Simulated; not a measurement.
TaO₂ (P4_2/mnm): electronic heat capacity and spin susceptibility from the density of states

Computed with DFT PBE, scalar-relativistic, plane waves, PAW.

Cutoff 420 eV; k points 8×8×12 on the computed 6-atom cell (Γ-centred); Gaussian smearing, width 0.10 eV; no spin polarisation.

Relaxed cell: P4_2/mnm, a = 4.996 Å, b = 4.996 Å, c = 2.878 Å, α = 90.00°, β = 90.00°, γ = 90.00°, 6 atoms in the primitive cell. Whether it is the stable form of this composition wasn't checked.

The density of states at the Fermi level is 2.596 states/eV in the cell of 6 atoms (2 formula units; both spins, tetrahedra on a 12×12×18 mesh).

Question: What Sommerfeld coefficient and Pauli susceptibility does this give?

Answer: Per formula unit N(E_F) = 1.298 states/eV. γ = (π²/3) k_B² N(E_F) N_A = 2.357 mJ/(mol K²) per state/eV, so γ = 3.1 mJ/(mol K²), a mole of formula units. χ_P = μ_B² N(E_F) N_A = 3.23×10⁻⁵ emu/mol per state/eV gives 4.2×10⁻⁵ emu/mol. This is the bare band result: a measured γ of the same phase is as a rule larger by a factor 1 + λ from phonons and spin fluctuations, the spin part of χ is larger by the Stoner factor, and a measured χ also holds orbital and core terms. N(E_F) at one energy is sensitive to the mesh where the density of states has sharp peaks.

Spin-orbit coupling is left out, which matters for the bands of heavy elements.

Cost: a run of the PBE single point behind this (6 atoms in its input) took 2.8 min on one thread of Intel Xeon at 2.7 GHz, with a peak memory of 0.69 GiB. Command: `dft run input.yaml --threads 1 --pin off --max-ram 2560MiB --backend cpu --events-out ev --progress --plain --runs-dir out`. The host was shared, and the program was a development build.
